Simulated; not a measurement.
Input, command and steps of a relaxation.

```yaml
crystal:
  lattice:
    - [5.1957340003, 0.0, 0.0]
    - [-2.5978191444, 5.0893346995, 0.0]
    - [-0.0001426939, -2.6843763569, 6.5826600274]
  atoms:
    - { symbol: V, position: [0.996897, 0.505586, 0.498681], spin: 1.61 }
    - { symbol: V, position: [0.6272, 0.760447, 0.722329], spin: 1.12 }
    - { symbol: V, position: [0.372942, 0.242711, 0.78163], spin: 1.53 }
    - { symbol: V, position: [0.008703, 0.505609, 0.998683], spin: 1.61 }
    - { symbol: V, position: [0.633241, 0.760441, 0.22233], spin: 1.12 }
    - { symbol: V, position: [0.369746, 0.24266, 0.281616], spin: 1.53 }
    - { symbol: O, position: [0.20075, 0.503866, 0.745413] }
    - { symbol: O, position: [0.803119, 0.503866, 0.24542] }
    - { symbol: O, position: [0.025205, 0.873836, 0.662803] }
    - { symbol: O, position: [0.348615, 0.873813, 0.162809] }
    - { symbol: O, position: [0.94483, 0.103392, 0.334469] }
    - { symbol: O, position: [0.658581, 0.103401, 0.834481] }
    - { symbol: O, position: [0.734245, 0.662661, 0.944469] }
    - { symbol: O, position: [0.428386, 0.662655, 0.444486] }
    - { symbol: O, position: [0.27296, 0.347533, 0.060193] }
    - { symbol: O, position: [0.574578, 0.347523, 0.560189] }
basis:
  ecutwfc: 420
kpoints:
  mp_grid: { grid: [4, 4, 4] }
hamiltonian:
  xc: pbe
scf:
  occupations: { method: gaussian, width: 0.1 }
  lower_state_search: "off"
output:
  forces: true
  stress: true
  eigenvalues: true
  populations: true
magnetization:
  spin_polarized: true
relax:
  adjacent_minimum: "off"
  f_tol: 0.04
  max_steps: 70
  cell: { stress_tol: 0.4 }
```

```bash
dft run input.yaml --threads 4 --pin off --max-ram 10240MiB --backend cpu --events-out ev --progress --plain --runs-dir out
```

Level of theory: DFT PBE, scalar-relativistic, plane waves, PAW.

Of 8 frames 7 are shown, positions in Å and forces in eV/Å; the SCF threshold varies from step to step. Steps run on the plane waves of an earlier cell, with a Pulay correction in the pressure. The basis is chosen afresh for the last frame, the zero of the energies, and at times for earlier ones too; energy and pressure step there, also at an unchanged geometry.

```xyz
16
Lattice="5.1957 0.0000 0.0000 -2.5978 5.0893 0.0000 -0.0001 -2.6844 6.5827" Properties=species:S:1:pos:R:3:forces:R:3 pbc="T T T" step=1 free_energy_over_end_meV_per_atom=36.92 pressure_GPa=-9.36
V     3.8661    1.2344    3.2826    0.1618   -0.0022    0.0125
V     1.2832    1.9312    4.7548    0.4011   -0.0422   -0.2243
V     1.3071   -0.8630    5.1452    0.0968   -0.2171   -0.0221
V    -1.2684   -0.1076    6.5740   -0.1628   -0.0043    0.0124
V     1.3146    3.2733    1.4635   -0.4004   -0.0446   -0.2231
V     1.2907    0.4790    1.8538   -0.0971   -0.2144   -0.0206
O    -0.2660    0.5634    4.9068   -0.0550   -0.2706    0.1648
O     2.8638    1.9055    1.6155    0.0548   -0.2704    0.1641
O    -2.1392    2.6680    4.3630    0.3101    0.4074    0.2259
O    -0.4587    4.0101    1.0717   -0.3103    0.4085    0.2255
O     4.6404   -0.3716    2.2017    0.4699    0.7145    0.1478
O     3.1531   -1.7138    5.4931   -0.4701    0.7144    0.1477
O     2.0933    0.8372    6.2171    0.2196   -0.3131    0.0742
O     0.5043    2.1793    2.9259   -0.2186   -0.3126    0.0728
O     0.5154    1.6071    0.3962   -0.1856   -0.2766   -0.3788
O     2.0825    0.2649    3.6875    0.1857   -0.2767   -0.3787
16
Lattice="5.0623 0.0000 0.0000 -2.5311 5.0606 -0.0054 -0.0001 -2.6762 6.5636" Properties=species:S:1:pos:R:3:forces:R:3 pbc="T T T" step=2 free_energy_over_end_meV_per_atom=9.81 pressure_GPa=-3.22
V     3.7790    1.2212    3.2791    0.1258   -0.1465   -0.0898
V     1.2649    1.9163    4.7295    0.3771   -0.1507   -0.1787
V     1.2839   -0.8556    5.1287    0.1371   -0.2487   -0.0518
V    -1.2480   -0.1168    6.5608   -0.1264   -0.1474   -0.0902
V     1.2661    3.2543    1.4478   -0.3768   -0.1514   -0.1781
V     1.2472    0.4824    1.8469   -0.1372   -0.2473   -0.0507
O    -0.2679    0.5435    4.9051   -0.0769   -0.2036    0.0637
O     2.7990    1.8816    1.6234    0.0767   -0.2034    0.0631
O    -2.0510    2.6662    4.3436    0.1570    0.3444    0.1790
O    -0.4802    4.0043    1.0618   -0.1571    0.3448    0.1789
O     4.5164   -0.3606    2.1993    0.5353    0.7048    0.2033
O     3.0769   -1.6987    5.4811   -0.5354    0.7051    0.2033
O     2.0411    0.8307    6.1972    0.2665   -0.1865    0.0223
O     0.4898    2.1688    2.9156   -0.2656   -0.1862    0.0209
O     0.4899    1.5686    0.3728   -0.2049   -0.1135   -0.1475
O     2.0412    0.2305    3.6546    0.2046   -0.1135   -0.1477
16
Lattice="4.9951 0.0000 0.0000 -2.4975 5.0415 -0.0062 -0.0001 -2.6671 6.5586" Properties=species:S:1:pos:R:3:forces:R:3 pbc="T T T" step=3 free_energy_over_end_meV_per_atom=-1.47 pressure_GPa=-0.20
V     3.7451    1.1870    3.2766    0.0166    0.0032   -0.0062
V     1.2750    1.9025    4.7218   -0.0040   -0.0052   -0.0852
V     1.2743   -0.8605    5.1105   -0.0035    0.0032    0.0833
V    -1.2477   -0.1465    6.5559   -0.0164    0.0031   -0.0062
V     1.2225    3.2360    1.4425    0.0041   -0.0052   -0.0852
V     1.2231    0.4731    1.8312    0.0033    0.0033    0.0831
O    -0.2807    0.5205    4.9153    0.0052   -0.0026    0.0024
O     2.7782    1.8540    1.6360   -0.0054   -0.0026    0.0026
O    -2.0134    2.6944    4.3439    0.0671    0.0366   -0.0036
O    -0.4842    4.0279    1.0646   -0.0669    0.0365   -0.0036
O     4.5121   -0.3207    2.2080   -0.0746   -0.0279    0.0109
O     2.9804   -1.6543    5.4873    0.0746   -0.0278    0.0109
O     2.0359    0.8245    6.1957   -0.0078    0.0016    0.0198
O     0.4615    2.1580    2.9164    0.0077    0.0015    0.0199
O     0.4597    1.5496    0.3571    0.0234   -0.0090   -0.0217
O     2.0379    0.2161    3.6365   -0.0236   -0.0088   -0.0216
16
Lattice="4.9853 0.0000 0.0000 -2.4926 5.0293 -0.0023 -0.0001 -2.6556 6.5717" Properties=species:S:1:pos:R:3:forces:R:3 pbc="T T T" step=4 free_energy_over_end_meV_per_atom=-1.65 pressure_GPa=0.02
V     3.7390    1.1867    3.2848   -0.0004    0.0005   -0.0001
V     1.2806    1.9019    4.7149    0.0018    0.0010    0.0464
V     1.2806   -0.8560    5.1404    0.0017   -0.0017   -0.0457
V    -1.2464   -0.1411    6.5706    0.0004    0.0004   -0.0001
V     1.2120    3.2297    1.4290   -0.0018    0.0010    0.0464
V     1.2120    0.4718    1.8545   -0.0017   -0.0017   -0.0457
O    -0.2769    0.5229    4.9276   -0.0027   -0.0002    0.0001
O     2.7695    1.8507    1.6418    0.0027   -0.0002    0.0002
O    -1.9968    2.7011    4.3441   -0.0105   -0.0419    0.0586
O    -0.4959    4.0290    1.0582    0.0105   -0.0418    0.0586
O     4.4894   -0.3276    2.2255    0.0108    0.0425   -0.0592
O     2.9885   -1.6554    5.5113   -0.0108    0.0423   -0.0592
O     2.0343    0.8348    6.2090   -0.0037   -0.0304   -0.0290
O     0.4582    2.1626    2.9232    0.0037   -0.0305   -0.0289
O     0.4582    1.5389    0.3604    0.0036    0.0304    0.0287
O     2.0344    0.2110    3.6463   -0.0036    0.0304    0.0289
16
Lattice="4.9878 0.0000 0.0000 -2.4939 5.0390 -0.0049 -0.0001 -2.6641 6.5627" Properties=species:S:1:pos:R:3:forces:R:3 pbc="T T T" step=5 free_energy_over_end_meV_per_atom=-1.80 pressure_GPa=0.03
V     3.7408    1.1875    3.2790    0.0006   -0.0001   -0.0001
V     1.2803    1.9025    4.7143   -0.0043   -0.0083   -0.0073
V     1.2802   -0.8596    5.1250   -0.0039    0.0084    0.0069
V    -1.2470   -0.1446    6.5603   -0.0005   -0.0001   -0.0004
V     1.2136    3.2345    1.4330    0.0042   -0.0082   -0.0074
V     1.2136    0.4725    1.8437    0.0038    0.0083    0.0069
O    -0.2770    0.5214    4.9196   -0.0029    0.0003    0.0000
O     2.7708    1.8534    1.6383    0.0028    0.0002    0.0001
O    -1.9981    2.6977    4.3467    0.0024   -0.0082    0.0005
O    -0.4959    4.0297    1.0654   -0.0024   -0.0081    0.0006
O     4.4920   -0.3228    2.2111   -0.0028    0.0081   -0.0002
O     2.9897   -1.6548    5.4925    0.0028    0.0081   -0.0002
O     2.0337    0.8280    6.1992   -0.0015   -0.0081   -0.0041
O     0.4602    2.1601    2.9178    0.0015   -0.0081   -0.0043
O     0.4602    1.5469    0.3588    0.0020    0.0079    0.0045
O     2.0337    0.2148    3.6401   -0.0020    0.0080    0.0044
16
Lattice="4.9878 0.0000 0.0000 -2.4939 5.0390 -0.0049 -0.0001 -2.6641 6.5627" Properties=species:S:1:pos:R:3:forces:R:3 pbc="T T T" step=6 free_energy_over_end_meV_per_atom=0.03 pressure_GPa=-0.30
V     3.7408    1.1875    3.2790    0.0006   -0.0001   -0.0002
V     1.2803    1.9025    4.7143   -0.0037   -0.0074   -0.0071
V     1.2802   -0.8596    5.1250   -0.0033    0.0075    0.0067
V    -1.2470   -0.1446    6.5603   -0.0006   -0.0001   -0.0003
V     1.2136    3.2345    1.4330    0.0037   -0.0073   -0.0072
V     1.2136    0.4725    1.8437    0.0033    0.0074    0.0067
O    -0.2770    0.5214    4.9196   -0.0046    0.0002    0.0001
O     2.7708    1.8534    1.6383    0.0045    0.0002    0.0001
O    -1.9981    2.6977    4.3467    0.0023   -0.0078    0.0006
O    -0.4959    4.0297    1.0654   -0.0023   -0.0078    0.0007
O     4.4920   -0.3228    2.2111   -0.0026    0.0079   -0.0003
O     2.9897   -1.6548    5.4925    0.0026    0.0079   -0.0002
O     2.0337    0.8280    6.1992   -0.0010   -0.0075   -0.0039
O     0.4602    2.1601    2.9178    0.0010   -0.0075   -0.0040
O     0.4602    1.5469    0.3588    0.0015    0.0073    0.0043
O     2.0337    0.2148    3.6401   -0.0015    0.0073    0.0042
16
Lattice="4.9800 0.0000 0.0000 -2.4900 5.0384 -0.0059 -0.0001 -2.6651 6.5648" Properties=species:S:1:pos:R:3:forces:R:3 pbc="T T T" step=8 free_energy_over_end_meV_per_atom=0.00 pressure_GPa=0.03
V     3.7350    1.1862    3.2792    0.0009    0.0068    0.0027
V     1.2774    1.9005    4.7139    0.0003   -0.0073    0.0001
V     1.2776   -0.8601    5.1274   -0.0050    0.0103   -0.0014
V    -1.2451   -0.1464    6.5616   -0.0009    0.0067    0.0027
V     1.2126    3.2331    1.4315   -0.0003   -0.0074    0.0002
V     1.2124    0.4724    1.8450    0.0050    0.0104   -0.0014
O    -0.2786    0.5204    4.9206    0.0010   -0.0001    0.0009
O     2.7686    1.8529    1.6382   -0.0010   -0.0001    0.0009
O    -1.9946    2.6961    4.3475    0.0001   -0.0021   -0.0025
O    -0.4955    4.0286    1.0651   -0.0001   -0.0021   -0.0025
O     4.4847   -0.3225    2.2115   -0.0047   -0.0023    0.0023
O     2.9852   -1.6550    5.4939    0.0047   -0.0023    0.0022
O     2.0301    0.8269    6.1996   -0.0008   -0.0008    0.0015
O     0.4598    2.1594    2.9172    0.0008   -0.0008    0.0015
O     0.4602    1.5470    0.3596   -0.0008   -0.0044   -0.0036
O     2.0297    0.2145    3.6420    0.0008   -0.0044   -0.0036
```

It took 6.3 min on 4 threads of Arm Neoverse V1 (shared host), peak memory 1.2 GiB.

The k mesh is coarse. Moments started parallel, and an antiferromagnetic order may lie lower.